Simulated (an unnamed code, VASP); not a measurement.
# Li2O: VASP beside the unnamed code

The input INCAR:

```
PREC = Accurate
ENCUT = 520
EDIFF = 1E-6
ISMEAR = 0
SIGMA = 0.1
LREAL = False
LASPH = True
NELM = 100
ALGO = Normal
ISIF = 2
LWAVE = False
LCHARG = True
GGA = PS
LELF = True
LVHAR = True
NBANDS = 13
```

Contents of KPOINTS:

```
regular mesh
0
Gamma
  9 9 9
```

The input POSCAR:

```
Li2O
1.0
    1.5378314513      0.8878674023      4.5744723522
   -1.5378314513      0.8878674023      4.5744723522
    0.0000000000     -1.7757348047      4.5744723522
Li O
2 1
Direct
    0.2560000000      0.2560000000      0.2560000000
    0.7440000000      0.7440000000      0.7440000000
    0.0000000000      0.0000000000      0.0000000000
```

Input for the unnamed code:

```yaml
crystal:
  lattice:
    - [1.5378314513, 0.8878674023, 4.5744723522]
    - [-1.5378314513, 0.8878674023, 4.5744723522]
    - [0.0, -1.7757348047, 4.5744723522]
  atoms:
    - { symbol: Li, position: [0.256, 0.256, 0.256] }
    - { symbol: Li, position: [0.744, 0.744, 0.744] }
    - { symbol: O, position: [0.0, 0.0, 0.0] }
basis:
  ecutwfc: 420
kpoints:
  mp_grid: { grid: [9, 9, 9] }
hamiltonian:
  xc: pbesol
scf:
  occupations: { method: gaussian, width: 0.1 }
output:
  forces: true
  stress: true
  eigenvalues: true
```

Alike in both runs: task single point; functional PBEsol; k mesh 9 × 9 × 9; occupations gaussian, width 0.1 eV; no spin polarisation.

```csv
,VASP,unnamed code
version,VASP 6.6.1,unnamed code
potentials or method,"VASP PAW PBE potentials, release 64 (Li_sv, O)","scalar-relativistic, plane waves, PAW"
plane-wave cutoff (eV),520,420
valence electrons in the cell,12,12
```

```csv
,VASP,unnamed code,unnamed code less VASP
gap on the k mesh at the Fermi level (eV),none,none,-
rms of the force components (eV/Å),1.016,1.024,+0.0078
```

Atom by atom the forces differ by 0.008 eV/Å (rms over components). A gap of «none» marks a metal or a gap that the smearing closes.

Caveats: the PAW data sets were made with another functional, which shifts forces and pressure a little (VASP).

Cost of the runs:

- unnamed code: 3.5 s of wall time on 1 thread (processor not recorded), started by `dft run input.yaml --threads 1 --pin off --max-ram 1331MiB --backend cpu --events-out ev --progress --plain --runs-dir out`.

Each run was timed once on a shared host, so it is rough. A time includes anything else that the run computed. The unnamed code was a development build. These times show the scale of the cost.
